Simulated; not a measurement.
# CoTe2 (Mattagamite): from the listed structure to its properties, part 2 of 2

The task, for CoTe2 (Mattagamite): find the equilibrium cell and compute bands, density of states and charges.

DFT PBE, scalar-relativistic, plane waves, PAW. Earlier steps stand in the parts before.

**4. Electronic structure at the relaxed geometry**

input.yaml reads:

```yaml
crystal:
  lattice:
    - [5.3461045053, 0.0, 0.0]
    - [0.0, 6.3029425633, 0.0]
    - [0.0, 0.0, 3.9239088903]
  atoms:
    - { symbol: Co, position: [0.0, 0.0, 0.0], spin: 0.41 }
    - { symbol: Co, position: [0.5, 0.5, 0.5], spin: 0.41 }
    - { symbol: Te, position: [0.2282870446, 0.3617440812, 0.0] }
    - { symbol: Te, position: [0.2717129554, 0.8617440812, 0.5] }
    - { symbol: Te, position: [0.7717129554, 0.6382559188, 0.0] }
    - { symbol: Te, position: [0.7282870446, 0.1382559188, 0.5] }
basis:
  ecutwfc: 420
kpoints:
  mp_grid: { grid: [8, 6, 10] }
  band_path:
    path:
      - [[0.0, 0.0, 0.0], [0.5, 0.0, 0.0], [0.5, 0.5, 0.0], [0.0, 0.5, 0.0], [0.0, 0.0, 0.0], [0.0, 0.0, 0.5], [0.5, 0.0, 0.5], [0.5, 0.5, 0.5], [0.0, 0.5, 0.5], [0.0, 0.0, 0.5]]
      - [[0.5, 0.0, 0.0], [0.5, 0.0, 0.5]]
      - [[0.0, 0.5, 0.0], [0.0, 0.5, 0.5]]
      - [[0.5, 0.5, 0.0], [0.5, 0.5, 0.5]]
    npoints: 14
hamiltonian:
  xc: pbe
scf:
  occupations: { method: gaussian, width: 0.1 }
  n_extra_bands: 15
output:
  forces: true
  stress: true
  eigenvalues: true
  populations: true
  dos: { projected: true, de: 0.02, nscf_kmesh: { grid: [12, 9, 15] } }
  bader: true
magnetization:
  spin_polarized: true
checkpoint:
  read: start.run
  write: ck
  compress: false
  write_wavefunctions: false
  write_every: 100000
```

Run with:

```console
> dft run input.yaml --threads 4 --pin off --max-ram 10240MiB --backend cpu --events-out ev --progress --plain --runs-dir out
```

The program printed:

```text
Warning: checkpoint.read: spin seed differs: saved 7b313f576f9f…, current c8bdebfcb69b…; the loaded state replaces the seed-built initial guess (but the starting_ns of a DFT+U solve that opens without the state's occupation matrices), so the run may converge into the producing seed's basin, or, where the symmetry group that follows from this deck's starting moments and starting_ns does not hold the saved magnetisation, lose that magnetisation at its first build. Where atoms have moved since the state was saved, this difference can also decide whether moments are moved with them. A self-consistent run of this deck without the state starts from its starting moments and, under a DFT+U term, its starting_ns
Warning: RAYON_NUM_THREADS=4 ignored (pool sized by the plan → 4); use --threads N
scf.n_extra_bands = 15 over 49 filled bands (N_el = 98.0): the run solves 64 bands
Engine: dft, aarch64-unknown-linux-gnu
Pseudopotentials: kind: paw
Pseudopotential: Co, paw, valence charge 17, recommended cutoff 420 eV (normal), Co.paw
Pseudopotential: Te, paw, valence charge 16, recommended cutoff 420 eV (normal), Te.paw
Functional definition: PBE
  parameter kappa = 0.804
  parameter beta = 0.06672455060314922
  exchange = pbe_x(kappa = kappa, mu = beta*pi^2/3)
  correlation = pbe_c(beta = beta)
Crystal: 6 atoms, lattice volume = 132.221 Å³
Basis set: ecut = 420 eV, 2593 PW (Γ), exchange–correlation on 72×90×54 points (8 copies of the dense FFT grid, shifted against one another)
Bands: 64, of which v1, the nominal top of the filled ones, is band 49 counted from 1 (48 counted from 0)
Symmetry: 8 space group operations
Space group: Pnnm (ITA 58), of the structure as read, at distance tolerance 5.1e-5 Å
Magnetic group: BNS 58.393 (UNI 491), of the structure as read, at distance tolerance 5.1e-5 Å
k-points: 120 of 480
Non-local potential: Co, projectors of the file, l = 0: 3, l = 1: 2, l = 2: 3, l = 3: 1
Non-local potential: Te, projectors of the file, l = 0: 2, l = 1: 2, l = 2: 2, l = 3: 2
PAW form: soft (Blöchl's): semilocal exchange-correlation on the pseudo side does not see the compensation charge
PAW one-centre angular grid: Co, 590 points (default); XC on 64 Gauss nodes
PAW one-centre angular grid: Te, 590 points (default); XC on 64 Gauss nodes
Initial density: read from a saved state, or passed on in memory by an earlier SCF of this step, an earlier step, the calling program or the single point that the run made first
Stability of the state it starts from, as read at its close in the collinear treatment: not read negative (Ritz values of 1 − χ₀K, real part plus size of imaginary part, from -0.47 to 0.33, by its mixing steps under the symmetry group of the SCF that read it); its run was given moments
Starting moments: Σ|m| = 0.82 μB on 2 of 6 sites; this step starts from the density that it was given
Initial wavefunctions: pseudopotential atomic-orbital guess
Functional: x = pbe(κ = 0.804, μ = 0.2195149727645171), c = pbe(β = 0.06672455060314922)
iter 1 solved again at ethr=1.71e-7 eV; its pass at ethr=3.10e-3 eV (dr2=1.68e-4 eV) is discarded
SCF iter   1: F=—  HF=-38173.163643 eV  |F-HF|=—  |Δ(HF+E_count)|=         —  Δρ=8.29e-7 (↑7.65e-7 ↓8.29e-7)  dr2=1.32e-9  dr2_m=2.70e-12  M=0.757 μB ∫|m|=0.870 μB  β_m=0.30  ethr=1.71e-7  ⟨swp⟩=3.9  Hψ=101343  notcnv=0
eigensolver tolerance schedule: the retry pair's looser diagonalisation over-reported the residual by 127430.91 of it (diagonalisation noise at an unbounded share of the residual, at the tolerance the schedule requests for it); recorded, not acted on — ethr = c·dr2/N_el stays at c = 1.0e-1
preconditioner: auto → Kerker (q_TF=auto, 2.595 Å⁻¹)  [metal: Δε(μ)=0.004 eV  Ē_g=9.317 eV  σ=0.100 eV  W_gap=0.02  n_scr=42 (ndim 8)  ℏωp=20.9 eV  f_vac=0.007  D(μ)=4.86/eV (n_scr^D=42)]
spin=Collinear: Kerker preconditioning applied to the charge; magnetization (m = ρ↑ − ρ↓) channel mixes plain (no charge-response kernel on spin).
SCF iter   2: F=—  HF=-38173.163643 eV  |F-HF|=—  |Δ(HF+E_count)|=   2.28e-8  Δρ=1.02e-6 (↑7.92e-7 ↓1.02e-6)  dr2=2.74e-9  dr2_m=1.68e-11  M=0.757 μB ∫|m|=0.870 μB  β_m=0.30  ethr=1.34e-12  ⟨swp⟩=8.9  Hψ=68498  notcnv=0
SCF iter   3: F=-38173.163643 eV  HF=-38173.163643 eV  |F-HF|=7.28e-11  |Δ(HF+E_count)|=  2.04e-10  Δρ=2.28e-7 (↑2.12e-7 ↓2.28e-7)  dr2=9.78e-11  dr2_m=1.64e-13  M=0.757 μB ∫|m|=0.870 μB  ethr=1.34e-12  ⟨swp⟩=1.0  Hψ=33284  notcnv=0
SCF 1 converged in 3 iterations: F = -38173.163643 eV  dr2 = 9.78e-11
NSCF: frozen V_eff on 172 k-points
NSCF: frozen V_eff on 280 k-points
SCF converged after 3 iterations
Magnetization: 0.7570 μB (49.3785 up, 48.6215 down)
Absolute magnetization: 0.8701 μB (∫|ρ↑−ρ↓|, with the PAW one-centre terms)
Spin contamination: 0.0183 ħ² per cell (⟨S²⟩ above its minimum at these occupations)
Per-site moments (μB) at R_I (Å): [(0.3683636350437775, 1.0667833235361013), (0.3683636350437773, 1.0667833235361013), (0.004149325110150497, 1.0667833235361013), (0.004149325110150364, 1.0667833235361015), (0.004149325110150575, 1.0667833235361015), (0.004149325110150328, 1.0667833235361013)]
Free energy (F): -38173.163643 eV
Harris-Foulkes:  -38173.163643 eV  (|F-HF|=7.28e-11)
Internal energy: -38173.139336 eV  (E = F + TS)
E sigma→0 (E₀):  -38173.151490 eV
Entropy (-TS):   -0.024307 eV (-4.051 meV/atom)
Fermi energy:    13.200244 eV
--- Per-component energies (eV) ---
  E_band       = -1482.178597
  E_kinetic    = 1633.359922
  E_local      = -11778.680811  (includes V_loc(G=0)·N_el)
  E_nonlocal   = -322.066320
  E_hartree    = 6161.753046
  E_xc         = -815.640457
  E_vxc        = -827.892782  (∫ρ·V_xc dr)
  E_paw        = -21687.471020  (= ΣΔE_a)
  E_vpaw       = -2510.405339  (= ΣTr[D̂ρ^β])
  E_aug_tail   = -0.000614  (compensation charges beyond the density's cutoff)
  E_ewald      = -11364.393083
  E_smearing   = -0.024307  (= −TS)
  E_closure    = 0.000000  (closes the sum)
  Σ components = -38173.163643   (vs F -38173.163643, Δ=0.00e0)
--- Forces (eV/Å), atoms counted from 1 ---
  atom   1  Co     0.00000000    -0.00000000     0.00000000
  atom   2  Co     0.00000000     0.00000000     0.00000000
  atom   3  Te     0.00086745    -0.00052737     0.00000000
  atom   4  Te    -0.00086745    -0.00052737     0.00000000
  atom   5  Te    -0.00086745     0.00052737     0.00000000
  atom   6  Te     0.00086745     0.00052737     0.00000000
  max |Σ_I F_I| component: 8.67e-19 eV/Å
--- Stress (GPa, compression-positive) ---
        0.005858      -0.000000      -0.000000
       -0.000000       0.010851      -0.000000
       -0.000000      -0.000000      -0.010109
  P = ⅓ Tr σ = 0.0022 GPa (0.022 kbar)
--- Band table (eV; the first three rows and the last of 240) ---
  k-point 0 ↑: bands = ["-81.8593", "-81.8593", "-45.2826", "-45.2826", "-45.1296", "-45.1295", "-45.1108", "-45.1107", "-24.5011", "-24.4989", "-24.4609", "-24.4537", "-24.4478", "-24.4426", "-24.4420", "-24.4418", "-24.4349", "-24.4288", "-24.4218", "-24.4159", "-24.3728", "-24.3701", "-24.3675", "-24.3670", "-24.3602", "-24.3601", "-24.3597", "-24.3579", "-1.0707", "1.3611", "1.8092", "2.3390", "6.3394", "7.6387", "8.8371", "8.8374", "9.7232", "9.8935", "10.0453", "10.0791", "10.2876", "11.2811", "11.4113", "11.4540", "11.4972", "11.7020", "11.8565", "12.6638", "12.6806", "14.1549", "14.7195", "14.9520", "15.1097", "15.5610", "16.2581", "17.2646", "18.2381", "18.3487", "18.4274", "19.6619", "19.9600", "20.4419", "21.7930", "22.0592"]
  k-point 1 ↑: bands = ["-81.8593", "-81.8593", "-45.2826", "-45.2826", "-45.1296", "-45.1296", "-45.1107", "-45.1107", "-24.5009", "-24.4989", "-24.4608", "-24.4539", "-24.4478", "-24.4424", "-24.4421", "-24.4414", "-24.4351", "-24.4292", "-24.4216", "-24.4159", "-24.3723", "-24.3701", "-24.3673", "-24.3667", "-24.3605", "-24.3602", "-24.3597", "-24.3575", "-0.9944", "1.3610", "1.8535", "2.3634", "6.4229", "7.6379", "8.7859", "8.8641", "9.3382", "9.7936", "10.1401", "10.1488", "10.2544", "11.3229", "11.3292", "11.4100", "11.4201", "11.4995", "11.9445", "12.5346", "12.7244", "13.7153", "14.4859", "14.8764", "14.8907", "15.5320", "16.7024", "17.3215", "17.6098", "19.0394", "19.3165", "19.8636", "20.2506", "20.5454", "20.9097", "21.6082"]
  k-point 2 ↑: bands = ["-81.8593", "-81.8592", "-45.2826", "-45.2826", "-45.1298", "-45.1297", "-45.1107", "-45.1107", "-24.5005", "-24.4989", "-24.4603", "-24.4545", "-24.4477", "-24.4427", "-24.4420", "-24.4404", "-24.4359", "-24.4303", "-24.4208", "-24.4162", "-24.3707", "-24.3700", "-24.3669", "-24.3660", "-24.3615", "-24.3611", "-24.3584", "-24.3565", "-0.7708", "1.3338", "1.9779", "2.4258", "6.6593", "7.5535", "8.6706", "8.8677", "8.9165", "9.6047", "9.9762", "10.1548", "10.3785", "10.6284", "11.1657", "11.3096", "11.4631", "11.5051", "12.0388", "12.2839", "12.8702", "13.2772", "13.5331", "14.5566", "14.7174", "15.3131", "16.4800", "17.9473", "18.3159", "19.1437", "19.4794", "20.5481", "20.8361", "20.9032", "21.5609", "21.8179"]
  k-point 119 ↓: bands = ["-81.4234", "-81.4234", "-44.8412", "-44.8412", "-44.7345", "-44.7345", "-44.6709", "-44.6709", "-24.4945", "-24.4945", "-24.4596", "-24.4596", "-24.4366", "-24.4366", "-24.4356", "-24.4356", "-24.4325", "-24.4325", "-24.4161", "-24.4161", "-24.3685", "-24.3685", "-24.3626", "-24.3626", "-24.3602", "-24.3602", "-24.3560", "-24.3560", "1.1862", "1.1862", "1.6993", "1.6993", "6.6408", "6.6408", "7.0763", "7.0763", "10.0377", "10.0377", "10.4977", "10.4977", "11.1162", "11.1162", "11.4450", "11.4450", "11.9523", "11.9523", "12.0689", "12.0689", "13.6149", "13.6149", "14.0133", "14.0133", "14.3374", "14.3374", "17.5306", "17.5306", "18.0859", "18.0859", "19.2814", "19.2814", "19.4007", "19.4007", "23.6219", "23.6219"]
--- Löwdin populations: 6 sites ---
  site symbol       q [e]    m [muB]
     0     Co     16.7157     0.3561
     1     Co     16.7157     0.3561
     2     Te     15.9742     0.0144
     3     Te     15.9742     0.0144
     4     Te     15.9742     0.0144
     5     Te     15.9742     0.0144
  spilling = 0.006857 (of n_electrons = 98.000000)
--- Bader charges: 6 sites ---
  site symbol  charge [e]  shift [e]    m [muB]
     0     Co      0.0563     0.0089     0.3670
     1     Co      0.0563     0.0089     0.3670
     2     Te     -0.0282     0.0044     0.0058
     3     Te     -0.0282     0.0044     0.0058
     4     Te     -0.0282     0.0044     0.0058
     5     Te     -0.0282     0.0044     0.0058
  estimated error of the sums over rays = 3.0e-4 e
```

It took 1.8 min on 4 threads of an Arm CPU, shared host; peak memory 2.1 GiB.

start.run is the saved state of the run that this one goes on from.

Site by site:

```csv
atom,moment in the atom's sphere (μB),Löwdin electrons,Bader charge (e),Bader volume (Å³)
Co1,0.37,16.72,+0.06,13.1
Co2,0.37,16.72,+0.06,13.1
Te3,0.00,15.97,-0.03,26.5
Te4,0.00,15.97,-0.03,26.5
Te5,0.00,15.97,-0.03,26.5
Te6,0.00,15.97,-0.03,26.5
```

The Löwdin counts miss 0.67 of the 98 electrons, which the atomic orbitals do not span, so they are no charges.

From bands.tsv, the levels nearest the Fermi level at the path's corners, in eV from the Fermi level:

```tsv
point	band 48 dn	band 49 up	band 50 up	band 49 dn	band 50 dn	band 51 up	band 52 up	band 51 dn
Γ	-0.52	-0.52	0.95	-0.14	0.98	1.52	1.75	1.76
X	-0.83	0.64	0.64	0.72	0.72	1.02	1.02	1.25
S	-1.35	-0.41	-0.41	-0.09	-0.09	0.83	0.83	1.11
Y	-1.03	-0.23	-0.23	-0.01	-0.01	1.36	1.36	1.50
Γ	-0.52	-0.52	0.95	-0.14	0.98	1.52	1.75	1.76
Z	-1.25	-0.13	-0.13	0.16	0.16	0.11	0.11	0.43
U	-1.15	-0.47	-0.47	-0.07	-0.07	0.88	0.88	0.90
R	-1.13	0.34	0.34	0.41	0.41	0.54	0.54	0.81
T	-1.26	-0.86	-0.86	-0.42	-0.42	0.54	0.54	0.76
Z	-1.25	-0.13	-0.13	0.16	0.16	0.11	0.11	0.43
X	-0.83	0.64	0.64	0.72	0.72	1.02	1.02	1.25
U	-1.15	-0.47	-0.47	-0.07	-0.07	0.88	0.88	0.90
Y	-1.03	-0.23	-0.23	-0.01	-0.01	1.36	1.36	1.50
T	-1.26	-0.86	-0.86	-0.42	-0.42	0.54	0.54	0.76
S	-1.35	-0.41	-0.41	-0.09	-0.09	0.83	0.83	1.11
R	-1.13	0.34	0.34	0.41	0.41	0.54	0.54	0.81
```

States per cell in windows of 1 eV, from dos.tsv and pdos.tsv (zero at the Fermi level):

| from | to | total | Co 4s | Co 3d | Te 5p |
| --- | --- | --- | --- | --- | --- |
| -6 | -5 | 3.34 | 0.19 | 0.28 | 2.68 |
| -5 | -4 | 3.29 | 0.11 | 0.48 | 2.51 |
| -4 | -3 | 6.14 | 0.11 | 2.04 | 3.80 |
| -3 | -2 | 5.73 | 0.05 | 2.41 | 3.06 |
| -2 | -1 | 10.75 | 0.07 | 8.88 | 1.43 |
| -1 | 0 | 2.85 | 0.02 | 1.83 | 0.78 |
| 0 | 1 | 5.02 | 0.05 | 2.03 | 2.60 |
| 1 | 2 | 4.39 | 0.04 | 1.24 | 2.89 |
| 2 | 3 | 0.62 | 0.01 | 0.14 | 0.45 |
| 3 | 4 | 1.11 | 0.34 | 0.04 | 0.19 |
| 4 | 5 | 2.99 | 0.71 | 0.07 | 0.39 |
| 5 | 6 | 3.35 | 0.39 | 0.05 | 0.25 |

Below -6 eV lie 66 or so more states.

**5. Results**

This closing draws on all 2 parts. Changes of volume or cell count from the first structure of part 1.

```
                                                               quantity                                                                      value
                                                           relaxed cell  a = 5.346 Å, b = 6.303 Å, c = 3.924 Å, α = 90.00°, β = 90.00°, γ = 90.00°
                                                   space group (0.01 Å)                                                              Pnnm (No. 58)
                                                                 volume                                                              22.04 Å³/atom
formation energy (elements from runs with the same settings, not shown)                                                              -0.17 eV/atom
                                                           total moment                                                               0.76 μB/cell
                                                                    gap                                                               none (metal)
                                              states at the Fermi level                                                       4.68 per eV per cell
                                                          Bader charges                                                       Co +0.06, Te -0.03 e
```

The cell grew by 2.0 % in volume on relaxing. PBE usually gives cells somewhat too large. There is no gap at this level. Of the projected weight within 0.25 eV of the Fermi level, the largest part is Co 3d (59 %) and Te 5p (34 %). Bader charges reach 0.1 e, so charge transfer in this metal is small. These runs have no spin-orbit coupling; with Te it would split and shift bands.
